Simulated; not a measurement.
Relaxed bulk GaAs:

```
Ga As
1.0
     0.00000    2.80169    2.80169
     2.80169    0.00000    2.80169
     2.80169    2.80169    0.00000
Ga As
1 1
Direct
  0.00000 0.00000 0.00000
  0.75000 0.75000 0.75000
```

Miller indices refer to the conventional cell of F-43m (No. 216), a = 5.603 Å, b = 5.603 Å, c = 5.603 Å, α = 90.00°, β = 90.00°, γ = 90.00°. The bulk's gap is 0.49 eV.

All numbers below come from DFT LDA, scalar-relativistic, plane waves, PAW. Cutoff 420 eV, Gaussian smearing of 0.05 eV, no spin polarisation. A dipole correction acts along the normal.

A relaxed slab with low-index faces, about a nanometre thick, has these properties:

```json
{
 "Surface energy (mean of both faces)": "0.80 J/m²",
 "Gap of the slab on the mesh": "0.76 eV",
 "Bulk valence band top under the vacuum level": "5.08 eV",
 "Bulk conduction band bottom under the vacuum level": "4.59 eV"
}
```

(1) Which low-index plane was cut, and which atoms end it?

An odd mesh misses points on the zone edge, so a gap read on it can be too wide. Gaps are read on the k points sampled, so a band crossing between them can be missed.

## Answers

(1) The (110) plane, with GaAs in the top plane and GaAs in the bottom one as cut, before relaxation. The planes from bottom to top: GaAs, GaAs, GaAs, GaAs, GaAs, GaAs.

Wall-clock times, where recorded: LDA cell relaxation (2 atoms), 1.1 s on 8 threads; LDA single point (2 runs, 2 to 12 atoms), 0.93 to 54 s each on 4 to 8 threads; LDA relaxation (12 atoms), 5.3 min on 4 threads. They ran on Arm Neoverse V1 or Intel Xeon 6975P-C (Granite Rapids). This isn't a like-for-like benchmark. The hosts were shared, and the program was a development build.
